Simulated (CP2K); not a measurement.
# SiC (Moissanite 3C) in CP2K: the effect of functional

Crystal: SiC (Moissanite 3C).

```xyz
2
Lattice="3.0816 0.0000 0.0000 1.5408 2.6687 0.0000 1.5408 0.8896 2.5161" Properties=species:S:1:pos:R:3 pbc="T T T"
Si    0.0000    0.0000    0.0000
C     4.6224    2.6687    1.8871
```

Alike in all runs:

| Quantity | Value |
| --- | --- |
| Program | CP2K 2026.2 |
| Task | band structure |
| Potentials or basis | POTENTIAL_UZH Si GTH-PBE-q4, C GTH-PBE-q4; TZVP-MOLOPT-PBE-GTH basis |
| Density cutoff | 9184 eV |
| k mesh | 10 × 10 × 10 |
| Occupations | fermi-dirac, width 0.05 eV |
| Spin | no spin polarisation |

```csv
functional,gap on the mesh (eV),pressure (GPa)
PBE,1.55,2.7
LDA,1.41,1.8
PBEsol,1.41,1.7
HLE16,2.26,-37.7
BEEF-vdW,1.81,-0.4
BLYP,1.88,6.0
r2SCAN,?,?
```

**Question.** What does the run with functional r2SCAN give?

**Answer.** gap on the mesh 1.88 eV; pressure 0.5 GPa.

Caveats: the basis of atomic orbitals isn't converged, which shifts pressures, moduli and gaps; the potentials were made for another functional, which shifts forces and pressure (some runs); the potentials were made for a functional far from this one (some runs); the cell as given lies far from equilibrium (some runs).

Wall times with 2 atoms in the input: LDA band structure, 44 s; PBE band structure, 45 s; PBEsol band structure, 45 s; BLYP band structure, 46 s; HLE16 band structure, 51 s; BEEF-vdW band structure, 78 s; r2SCAN band structure, 87 s. They ran on one thread of Arm Neoverse V2. Each time covers all that its run computed. The hosts were shared with other jobs.
